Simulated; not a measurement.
EuSi2Pd2:

```xyz
5
Lattice="-2.1184 2.1184 4.9764 2.1184 -2.1184 4.9764 2.1184 2.1184 -4.9764" Properties=species:S:1:pos:R:3 pbc="T T T"
Eu    0.0000    0.0000    0.0000
Pd    0.0000    2.1184    2.4882
Pd    2.1184    0.0000    2.4882
Si    0.0000    0.0000    3.7666
Si    0.0000    0.0000    6.1861
```

The cell is a database's computed one.

Base run:

| Property | Result |
| --- | --- |
| Program | unnamed code |
| Functional | PBEsol |
| Potentials or basis | built-in PAW |
| Cutoff | 420 eV (not typed: the program's choice for these potentials) |
| k mesh | 7 × 7 × 7 |
| Occupations | fermi-dirac, width 0.05 eV |
| Spin | collinear spin, ferromagnetic start |
| Starting moments | [7.0, 0.0, 0.0, 0.0, 0.0] μB |
| Fixed moment | 7 μB |

Its results: pressure -3.8 GPa; site moments Eu +6.64; Pd +0.04; Si +0.01 μB; largest force 0.108 eV/Å.

**Question.** After a change of settings the same cell gave: pressure -2.7 GPa; site moments Eu +6.12; Pd -0.50; Si -0.24 μB; largest force 0.005 eV/Å. Which change was it?
A. fixed moment from 7 μB to 1.8 μB; moments at the start from [7.0, 0.0, 0.0, 0.0, 0.0] to [1.8, 0.0, 0.0, 0.0, 0.0]
B. fixed moment from 7 μB to 5.2 μB; moments at the start from [7.0, 0.0, 0.0, 0.0, 0.0] to [5.2, 0.0, 0.0, 0.0, 0.0]
C. fixed moment from 7 μB to 14 μB; moments at the start from [7.0, 0.0, 0.0, 0.0, 0.0] to [14.0, 0.0, 0.0, 0.0, 0.0]
D. fixed moment from 7 μB to 3.5 μB; moments at the start from [7.0, 0.0, 0.0, 0.0, 0.0] to [3.5, 0.0, 0.0, 0.0, 0.0]

**Answer.** D.

Caveats: the total moment is fixed, so each spin has its own Fermi level; the PAW data sets come from PBE, with cores solved anew for the run's functional, which leaves a small shift of forces and pressure; the thresholds are loose for stress.

Run times: 7 timed runs behind this (PBEsol single point; inputs of 5 atoms) took 7.3 to 60 s of wall time each (median 7.9 s), on 2 threads of Intel Xeon 6975P-C (Granite Rapids). Launch command: `dft run input.yaml --threads 2 --pin off --max-ram 5632MiB --backend cpu --events-out ev --progress --plain --runs-dir out`. The hosts were shared with other jobs. The program was a development build.
